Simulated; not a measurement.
# CaMg₂N₂: axial (c/a) deformation path

The calculation used DFT PBE, scalar-relativistic, plane waves, PAW. Cutoff 420 eV, Γ-centred 12×12×6 k-points, Gaussian smearing of 0.05 eV. No spin polarisation. Energies are free energies at this smearing, counted from the undisturbed cell; pressure is positive in compression.

The starting cell (as given, not relaxed at this level; it stands at 2.2 GPa, and it needn't be the usual structure):

```yaml
crystal:
  lattice:
    - [3.53666, 0.00000, 0.00000]
    - [-1.76833, 3.06284, 0.00000]
    - [0.00000, 0.00000, 6.05851]
  atoms:
    - { symbol: Ca, position: [0.00000, 0.00000, 0.50000] }
    - { symbol: Mg, position: [0.33333, 0.66667, 0.85991] }
    - { symbol: Mg, position: [0.66667, 0.33333, 0.14009] }
    - { symbol: N, position: [0.33333, 0.66667, 0.23251] }
    - { symbol: N, position: [0.66667, 0.33333, 0.76749] }
```

At fixed volume and fractional coordinates, lengths along (0.000, 0.000, 1.000) are scaled against those across it; ρ is that ratio over its starting value.

```csv
ρ,ΔE (meV/atom),pressure (GPa),gap on the mesh (eV)
0.850,101.3,2.4,1.74
0.920,27.6,1.8,2.00
0.960,?,1.9,?
1.000,0.0,2.2,2.16
1.100,35.8,3.9,1.71
1.200,138.1,6.4,0.93
```

(1) Give the withheld values.

Results:

(1) ΔE (meV/atom) at ρ = 0.960: 6.9; gap on the mesh (eV) at ρ = 0.960: 2.10.

Run times: 6 of the runs behind this (PBE single point; inputs of 5 atoms) needed 3.6 to 5.2 s of wall time each (median 3.9 s), on one thread (processor not recorded). The program was a development build.
